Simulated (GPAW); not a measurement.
# AlRu (Pm-3m) in GPAW: a series of runs

One crystal, AlRu, is run at these levels: PBE, LDA, PBEsol, RPBE, revPBE; tasks: relaxation of cell and atoms.

Program: GPAW 26.7.0. These are calculated values, not measurements. Logs are shortened: lines on timing, memory, paths and dates and some standing lists are left out, and cuts for length are marked. The log counts tension as positive stress, the text compression.

## 1. The crystal as given

The structure is cubic, space group Pm-3m (No. 221). The conventional cell has a = 2.992 Å, b = 2.992 Å, c = 2.992 Å, α = 90.00°, β = 90.00°, γ = 90.00°. Around Ru (site symmetry m-3m) lie 8 Al at 2.59 Å. Around Al (site symmetry m-3m) lie 8 Ru at 2.59 Å.

## 2. Relaxation of cell and atoms, PBE

File run.py:

```python
from ase import Atoms
from ase.filters import FrechetCellFilter
from ase.io import write
from ase.optimize import FIRE
from gpaw import GPAW, PW

atoms = Atoms(['Ru', 'Al'],
              cell=[[2.9916, 0.0, 0.0],
                    [0.0, 2.9916, 0.0],
                    [0.0, 0.0, 2.9916]],
              scaled_positions=[[0.5, 0.5, 0.5],
                                [0.0, 0.0, 0.0]],
              pbc=True)

calc = GPAW(mode=PW(600),
            xc='PBE',
            kpts={'size': (9, 9, 9), 'gamma': True},
            occupations={'name': 'fermi-dirac', 'width': 0.05},
            nbands=20,
            convergence={'density': 1e-05, 'forces': 0.0001},
            maxiter=150,
            txt='gpaw.txt')
atoms.calc = calc
opt = FIRE(FrechetCellFilter(atoms), trajectory='relax.traj', logfile='-')
done = opt.run(fmax=0.02, steps=60)
calc.write('gs.gpw')
write('result.traj', atoms)
print('Converged:', done)
print('Cell:', atoms.cell.cellpar().round(4))
print('Volume:', round(atoms.get_volume(), 4))
print(atoms.get_scaled_positions().round(5))
```

Potentials or basis: GPAW PAW data sets (gpaw-data 1.2.1), pw.

Started as:

```
> OMP_NUM_THREADS=1 python run.py
```

gpaw.txt:

```text
__  _  _
 | _ |_)|_||  |
 |__||  | ||/\| - 26.7.0

Input parameters:
  mode=PW(ecut=600.0),
  convergence={'density': 1e-05, 'forces': 0.0001},
  kpts=MonkhorstPack(size=(9, 9, 9), gamma=True),
  maxiter=150,
  nbands=20,
  occupations=Occupations(name='fermi-dirac', width=0.05),
  xc=XC(name='PBE')

Diagonalizing LCAO Hamiltonian
Converting LCAO to pw mode
   .------.
  /|      |
 * |      |
 | |  Ru  |
 | .------.
 |/      /
 Al-----*

Atoms  # Å, Bohr magnetons
|   | symbol |        x |        y |        z |    initial magnetic moments |
|---|--------|----------|----------|----------|-----------------------------|
| 0 |     Ru | 1.495800 | 1.495800 | 1.495800 | ( 0.0000,  0.0000,  0.0000) |
| 1 |     Al | 0.000000 | 0.000000 | 0.000000 | ( 0.0000,  0.0000,  0.0000) |

Unit cell  # Å
| periodic |        x |        y |        z |  lengths |    angles |
|----------|----------|----------|----------|----------|-----------|
|      yes | 2.991600 | 0.000000 | 0.000000 | 2.991600 | 90.000000 |
|      yes | 0.000000 | 2.991600 | 0.000000 | 2.991600 | 90.000000 |
|      yes | 0.000000 | 0.000000 | 2.991600 | 2.991600 | 90.000000 |
[... 241 lines left out ...]
No gap
No difference between direct/indirect transitions

Stress tensor  # eV/Ang^3
|         x |         y |         z |
|-----------|-----------|-----------|
| -0.020003 |  0.000000 |  0.000000 |
|  0.000000 | -0.020003 |  0.000000 |
|  0.000000 |  0.000000 | -0.020003 |

Forces  # eV/Ang
|        x |       y |       z |
|----------|---------|---------|
| -0.00000 | 0.00000 | 0.00000 |  # Ru   0
| -0.00000 | 0.00000 | 0.00000 |  # Al   1

Interpolating wave functions to new cell
   .------.
  /|      |
 * |      |
 | | Ru   |
 | .------.
 |/      /
 Al-----*

Atoms  # Å, Bohr magnetons
|   | symbol |         x |        y |        z |    initial magnetic moments |
|---|--------|-----------|----------|----------|-----------------------------|
| 0 |     Ru |  1.497804 | 1.497804 | 1.497804 | ( 0.0000,  0.0000,  0.0000) |
| 1 |     Al | -0.000000 | 0.000000 | 0.000000 | ( 0.0000,  0.0000,  0.0000) |
[... 246 lines left out ...]
No gap
No difference between direct/indirect transitions

Stress tensor  # eV/Ang^3
|         x |         y |         z |
|-----------|-----------|-----------|
| -0.014607 | -0.000000 |  0.000000 |
| -0.000000 | -0.014607 |  0.000000 |
|  0.000000 |  0.000000 | -0.014607 |

Forces  # eV/Ang
|        x |        y |        z |
|----------|----------|----------|
| -0.00000 | -0.00000 | -0.00000 |  # Ru   0
|  0.00000 |  0.00000 |  0.00000 |  # Al   1
[... 258 lines left out ...]
No gap
No difference between direct/indirect transitions

Stress tensor  # eV/Ang^3
|         x |         y |         z |
|-----------|-----------|-----------|
| -0.005478 |  0.000000 |  0.000000 |
|  0.000000 | -0.005478 |  0.000000 |
|  0.000000 |  0.000000 | -0.005478 |

Forces  # eV/Ang
|        x |       y |       z |
|----------|---------|---------|
|  0.00000 | 0.00000 | 0.00000 |  # Ru   0
| -0.00000 | 0.00000 | 0.00000 |  # Al   1

Interpolating wave functions to new cell

            Ru

       Al

Atoms  # Å, Bohr magnetons
|   | symbol |         x |        y |        z |    initial magnetic moments |
|---|--------|-----------|----------|----------|-----------------------------|
| 0 |     Ru |  1.505330 | 1.505330 | 1.505330 | ( 0.0000,  0.0000,  0.0000) |
| 1 |     Al | -0.000000 | 0.000000 | 0.000000 | ( 0.0000,  0.0000,  0.0000) |

Unit cell  # Å
| periodic |        x |         y |        z |  lengths |    angles |
|----------|----------|-----------|----------|----------|-----------|
|      yes | 3.010659 | -0.000000 | 0.000000 | 3.010659 | 90.000000 |
|      yes | 0.000000 |  3.010659 | 0.000000 | 3.010659 | 90.000000 |
|      yes | 0.000000 |  0.000000 | 3.010659 | 3.010659 | 90.000000 |

Number of symmetries: 48
Symmetry operations  # r_c * U_cc + t_c -> r_c
|    | kind |            matrix            |
|----|------|------------------------------|
|  0 |  E   |  1, 0, 0,  0, 1, 0,  0, 0, 1 |
|  1 |  σ   |  1, 0, 0,  0, 1, 0,  0, 0,-1 |
|  2 |  σ   |  1, 0, 0,  0, 0, 1,  0, 1, 0 |
|  3 |  C4  |  1, 0, 0,  0, 0, 1,  0,-1, 0 |
|  4 |  C4  |  1, 0, 0,  0, 0,-1,  0, 1, 0 |
|  5 |  σ   |  1, 0, 0,  0, 0,-1,  0,-1, 0 |
|  6 |  σ   |  1, 0, 0,  0,-1, 0,  0, 0, 1 |
|  7 |  C2  |  1, 0, 0,  0,-1, 0,  0, 0,-1 |
|  8 |  σ   |  0, 1, 0,  1, 0, 0,  0, 0, 1 |
[... 228 lines left out ...]
Stress tensor  # eV/Ang^3
|        x |        y |        z |
|----------|----------|----------|
| 0.004763 | 0.000000 | 0.000000 |
| 0.000000 | 0.004763 | 0.000000 |
| 0.000000 | 0.000000 | 0.004763 |

Forces  # eV/Ang
|        x |        y |       z |
|----------|----------|---------|
| -0.00000 | -0.00000 | 0.00000 |  # Ru   0
|  0.00000 |  0.00000 | 0.00000 |  # Al   1

Interpolating wave functions to new cell

            Ru
[... 202 lines left out ...]
SCF iterations
|iter     | |      energy | eigst |  dens |force |
|---------|-|-------------|-------|-------|------|
|iter:   1| |  -14.442031 | -5.71 |       |      |
|iter:   2| |  -14.442027 | -8.01c| -3.65 |      |
|iter:   3| |  -14.442017c| -7.15 | -3.75 |      |
|iter:   4| |  -14.442016c| -7.95c| -4.40 |      |
|iter:   5| |  -14.442016c| -7.56c| -4.56 |      |
|iter:   6| |  -14.442016c| -8.28c| -5.46c|      |
|iter:   7| |  -14.442016c| -9.17c| -5.74c|-26.57c|
[... 40 lines left out ...]
No gap
No difference between direct/indirect transitions

Stress tensor  # eV/Ang^3
|         x |         y |        z |
|-----------|-----------|----------|
|  0.004462 | -0.000000 | 0.000000 |
| -0.000000 |  0.004462 | 0.000000 |
|  0.000000 |  0.000000 | 0.004462 |

Forces  # eV/Ang
|        x |        y |        z |
|----------|----------|----------|
| -0.00000 | -0.00000 | -0.00000 |  # Ru   0
| -0.00000 | -0.00000 |  0.00000 |  # Al   1
[... 206 lines left out ...]
SCF iterations
|iter     | |      energy | eigst |  dens |force |
|---------|-|-------------|-------|-------|------|
|iter:   1| |  -14.442113 | -5.13 |       |      |
|iter:   2| |  -14.442102 | -7.44c| -3.37 |      |
|iter:   3| |  -14.442076c| -6.58 | -3.47 |      |
|iter:   4| |  -14.442075c| -7.80c| -4.18 |      |
|iter:   5| |  -14.442075c| -7.98c| -4.35 |      |
|iter:   6| |  -14.442075c| -8.77c| -5.23c|      |
|iter:   7| |  -14.442075c| -8.70c| -5.47c|-27.55c|
[... 40 lines left out ...]
No gap
No difference between direct/indirect transitions

Stress tensor  # eV/Ang^3
|         x |         y |        z |
|-----------|-----------|----------|
|  0.003870 | -0.000000 | 0.000000 |
| -0.000000 |  0.003870 | 0.000000 |
|  0.000000 |  0.000000 | 0.003870 |

Forces  # eV/Ang
|        x |        y |        z |
|----------|----------|----------|
| -0.00000 | -0.00000 | -0.00000 |  # Ru   0
| -0.00000 | -0.00000 | -0.00000 |  # Al   1
[... 7 lines left out ...]
Atoms  # Å, Bohr magnetons
|   | symbol |         x |        y |        z |    initial magnetic moments |
|---|--------|-----------|----------|----------|-----------------------------|
| 0 |     Ru |  1.504635 | 1.504635 | 1.504635 | ( 0.0000,  0.0000,  0.0000) |
| 1 |     Al | -0.000000 | 0.000000 | 0.000000 | ( 0.0000,  0.0000,  0.0000) |

Unit cell  # Å
| periodic |        x |         y |        z |  lengths |    angles |
|----------|----------|-----------|----------|----------|-----------|
|      yes | 3.009269 | -0.000000 | 0.000000 | 3.009269 | 90.000000 |
|      yes | 0.000000 |  3.009269 | 0.000000 | 3.009269 | 90.000000 |
|      yes | 0.000000 |  0.000000 | 3.009269 | 3.009269 | 90.000000 |

Number of symmetries: 48
Symmetry operations  # r_c * U_cc + t_c -> r_c
|    | kind |            matrix            |
|----|------|------------------------------|
|  0 |  E   |  1, 0, 0,  0, 1, 0,  0, 0, 1 |
|  1 |  σ   |  1, 0, 0,  0, 1, 0,  0, 0,-1 |
|  2 |  σ   |  1, 0, 0,  0, 0, 1,  0, 1, 0 |
|  3 |  C4  |  1, 0, 0,  0, 0, 1,  0,-1, 0 |
|  4 |  C4  |  1, 0, 0,  0, 0,-1,  0, 1, 0 |
|  5 |  σ   |  1, 0, 0,  0, 0,-1,  0,-1, 0 |
|  6 |  σ   |  1, 0, 0,  0,-1, 0,  0, 0, 1 |
|  7 |  C2  |  1, 0, 0,  0,-1, 0,  0, 0,-1 |
|  8 |  σ   |  0, 1, 0,  1, 0, 0,  0, 0, 1 |
[... 223 lines left out ...]
No gap
No difference between direct/indirect transitions

Stress tensor  # eV/Ang^3
|         x |         y |        z |
|-----------|-----------|----------|
|  0.003030 | -0.000000 | 0.000000 |
| -0.000000 |  0.003030 | 0.000000 |
|  0.000000 |  0.000000 | 0.003030 |

Forces  # eV/Ang
|        x |        y |        z |
|----------|----------|----------|
| -0.00000 | -0.00000 | -0.00000 |  # Ru   0
| -0.00000 |  0.00000 | -0.00000 |  # Al   1
[... 257 lines left out ...]
No gap
No difference between direct/indirect transitions

Stress tensor  # eV/Ang^3
|         x |         y |        z |
|-----------|-----------|----------|
|  0.001998 | -0.000000 | 0.000000 |
| -0.000000 |  0.001998 | 0.000000 |
|  0.000000 |  0.000000 | 0.001998 |

Forces  # eV/Ang
|       x |       y |       z |
|---------|---------|---------|
| 0.00000 | 0.00000 | 0.00000 |  # Ru   0
| 0.00000 | 0.00000 | 0.00000 |  # Al   1

Interpolating wave functions to new cell

            Ru
[... 253 lines left out ...]
No gap
No difference between direct/indirect transitions

Stress tensor  # eV/Ang^3
|         x |         y |        z |
|-----------|-----------|----------|
|  0.000829 | -0.000000 | 0.000000 |
| -0.000000 |  0.000829 | 0.000000 |
|  0.000000 |  0.000000 | 0.000829 |

Forces  # eV/Ang
|        x |        y |        z |
|----------|----------|----------|
| -0.00000 | -0.00000 | -0.00000 |  # Ru   0
| -0.00000 | -0.00000 | -0.00000 |  # Al   1

# Writing to gs.gpw (mode='')
```

Run time: 1.7 min. Hardware: 1 thread of Arm Neoverse V1, shared host; peak memory 0.23 GiB.

Results:

```
Free energy                            : -14.4500 eV
Relaxed volume                         : 13.60 Å³/atom
Relaxed cell                           : a = 3.008 Å, b = 3.008 Å, c = 3.008 Å, α = 90.00°, β = 90.00°, γ = 90.00°
Space group after relaxing (to 0.05 Å) : Pm-3m (No. 221)
Energy gained by relaxing              : 2.1 meV/atom
Ionic steps                            : 9
Pressure after relaxing                : -0.1 GPa
Band gap on the k mesh                 : none (metal or under the smearing width)
```

The path:
| step | energy change (eV) | largest force (eV/Å) | pressure (GPa) | volume (Å³) |
| --- | --- | --- | --- | --- |
| 1 | 0.0000 | 0.0000 | 3.20 | 26.77 |
| 2 | -0.0019 | 0.0000 | 2.34 | 26.88 |
| 3 | -0.0039 | 0.0000 | 0.88 | 27.07 |
| 4 | -0.0040 | 0.0000 | -0.76 | 27.29 |
| 5 | -0.0041 | 0.0000 | -0.71 | 27.28 |
| 6 | -0.0041 | 0.0000 | -0.62 | 27.27 |
| 7 | -0.0042 | 0.0000 | -0.49 | 27.25 |
| 8 | -0.0042 | 0.0000 | -0.32 | 27.23 |
| 9 | -0.0042 | 0.0000 | -0.13 | 27.20 |

Final structure:
```cif
data_structure
_symmetry_space_group_name_H-M 'P 1'
_symmetry_Int_Tables_number 1
_cell_length_a 3.0075
_cell_length_b 3.0075
_cell_length_c 3.0075
_cell_angle_alpha 90.000
_cell_angle_beta 90.000
_cell_angle_gamma 90.000
_cell_volume 27.20
loop_
_atom_site_label
_atom_site_type_symbol
_atom_site_fract_x
_atom_site_fract_y
_atom_site_fract_z
_atom_site_occupancy
Ru1 Ru 0.50000 0.50000 0.50000 1
Al1 Al 0.00000 0.00000 0.00000 1
```

Caveat: the real-space grid changes only in steps as the cell moves. Zero-point motion and thermal expansion aren't in these numbers.

## 3. Relaxation of cell and atoms, LDA

Edit run.py of step 2 so:

```diff
@@ -1,4 +1,3 @@
-from ase import Atoms
 from ase.filters import FrechetCellFilter
-from ase.io import write
+from ase.io import read, write
 from ase.optimize import FIRE
@@ -6,12 +5,6 @@
 
-atoms = Atoms(['Ru', 'Al'],
-              cell=[[2.9916, 0.0, 0.0],
-                    [0.0, 2.9916, 0.0],
-                    [0.0, 0.0, 2.9916]],
-              scaled_positions=[[0.5, 0.5, 0.5],
-                                [0.0, 0.0, 0.0]],
-              pbc=True)
+atoms = read('POSCAR')
 
 calc = GPAW(mode=PW(600),
-            xc='PBE',
+            xc='LDA',
             kpts={'size': (9, 9, 9), 'gamma': True},
```

File POSCAR:

```
AlRu
1.0
    2.9916000000      0.0000000000      0.0000000000
    0.0000000000      2.9916000000      0.0000000000
    0.0000000000      0.0000000000      2.9916000000
Ru Al
1 1
Direct
    0.5000000000      0.5000000000      0.5000000000
    0.0000000000      0.0000000000      0.0000000000
```

Potentials or basis: the program's PAW data sets (release 1.2.1) made for this functional, pw.

Started as:

```
> OMP_NUM_THREADS=1 python run.py
```

It took 1.7 min on 1 thread of Arm Neoverse V1, shared host; peak memory 0.23 GiB.

It converged, with:

```
Free energy                            : -16.4154 eV
Relaxed volume                         : 12.91 Å³/atom
Relaxed cell                           : a = 2.955 Å, b = 2.955 Å, c = 2.955 Å, α = 90.00°, β = 90.00°, γ = 90.00°
Space group after relaxing (to 0.05 Å) : Pm-3m (No. 221)
Energy gained by relaxing              : 11.1 meV/atom
Ionic steps                            : 9
Pressure after relaxing                : 0.2 GPa
Band gap on the k mesh                 : none (metal or under the smearing width)
```

The path:
```
step  energy change (eV)  largest force (eV/Å)  pressure (GPa)  volume (Å³)
   1              0.0000                0.0000           -7.60        26.77
   2             -0.0104                0.0000           -5.68        26.52
   3             -0.0207                0.0000           -2.14        26.08
   4             -0.0202                0.0000            2.31        25.59
   5             -0.0204                0.0000            2.14        25.61
   6             -0.0209                0.0000            1.82        25.64
   7             -0.0214                0.0000            1.37        25.69
   8             -0.0218                0.0000            0.83        25.75
   9             -0.0221                0.0000            0.24        25.81
```

Final structure:
```yaml
crystal:
  lattice:
    - [2.95535, 0.00000, 0.00000]
    - [0.00000, 2.95535, 0.00000]
    - [0.00000, 0.00000, 2.95535]
  atoms:
    - { symbol: Ru, position: [0.50000, 0.50000, 0.50000] }
    - { symbol: Al, position: [0.00000, 0.00000, 0.00000] }
```

Levels at points of the mesh, in eV from the Fermi level:
| k point | band 8 | band 9 | band 10 | band 11 | band 12 | band 13 |
| --- | --- | --- | --- | --- | --- | --- |
| (0.00, 0.00, 0.00) | 0.26 | 0.26 | 0.26 | 6.28 | 6.28 | 6.28 |

Caveat: the real-space grid changes only in steps as the cell moves. Zero-point motion and thermal expansion aren't in these numbers.

## 4. Relaxation of cell and atoms, PBEsol

Edit run.py of step 3 so:

```diff
@@ -2,4 +2,6 @@
 from ase.io import read, write
-from ase.optimize import FIRE
-from gpaw import GPAW, PW
+from ase.optimize import BFGS
+from gpaw import GPAW, PW, setup_paths
+
+setup_paths.insert(0, '.')
 
@@ -8,3 +10,3 @@
 calc = GPAW(mode=PW(600),
-            xc='LDA',
+            xc='PBEsol',
             kpts={'size': (9, 9, 9), 'gamma': True},
@@ -16,4 +18,4 @@
 atoms.calc = calc
-opt = FIRE(FrechetCellFilter(atoms), trajectory='relax.traj', logfile='-')
-done = opt.run(fmax=0.02, steps=60)
+opt = BFGS(FrechetCellFilter(atoms), trajectory='relax.traj', logfile='-')
+done = opt.run(fmax=0.02, steps=100)
 calc.write('gs.gpw')
```

POSCAR is that of step 3.

Potentials or basis: PAW data sets generated in the run's folder for this functional, pw.

Started as:

```
> gpaw-setup -f PBEsol Al Ru
> OMP_NUM_THREADS=1 python run.py
```

Run time: 44 s. Hardware: 1 thread of Arm Neoverse V1, shared host; peak memory 0.17 GiB.

Results (log left out):

```
Free energy                            : -15.7077 eV
Relaxed volume                         : 13.22 Å³/atom
Relaxed cell                           : a = 2.979 Å, b = 2.979 Å, c = 2.979 Å, α = 90.00°, β = 90.00°, γ = 90.00°
Space group after relaxing (to 0.05 Å) : Pm-3m (No. 221)
Energy gained by relaxing              : 1.2 meV/atom
Ionic steps                            : 3
Pressure after relaxing                : 0.0 GPa
Band gap on the k mesh                 : none (metal or under the smearing width)
```

Step by step:
```tsv
step	energy change (eV)	largest force (eV/Å)	pressure (GPa)	volume (Å³)
1	0.0000	0.0000	-2.57	26.77
2	-0.0015	0.0000	-1.61	26.65
3	-0.0024	0.0000	0.03	26.45
```

Final structure:
```xyz
2
Lattice="2.9795 0.0000 0.0000 0.0000 2.9795 0.0000 0.0000 0.0000 2.9795" Properties=species:S:1:pos:R:3 pbc="T T T"
Ru    1.4897    1.4897    1.4897
Al    0.0000    0.0000    0.0000
```

Levels at points of the mesh, in eV from the Fermi level:
| k point | band 8 | band 9 | band 10 | band 11 | band 12 | band 13 |
| --- | --- | --- | --- | --- | --- | --- |
| (0.00, 0.00, 0.00) | 0.25 | 0.25 | 0.25 | 6.21 | 6.21 | 6.21 |

Caveat: the real-space grid changes only in steps as the cell moves.

[end of part 1 of 2]
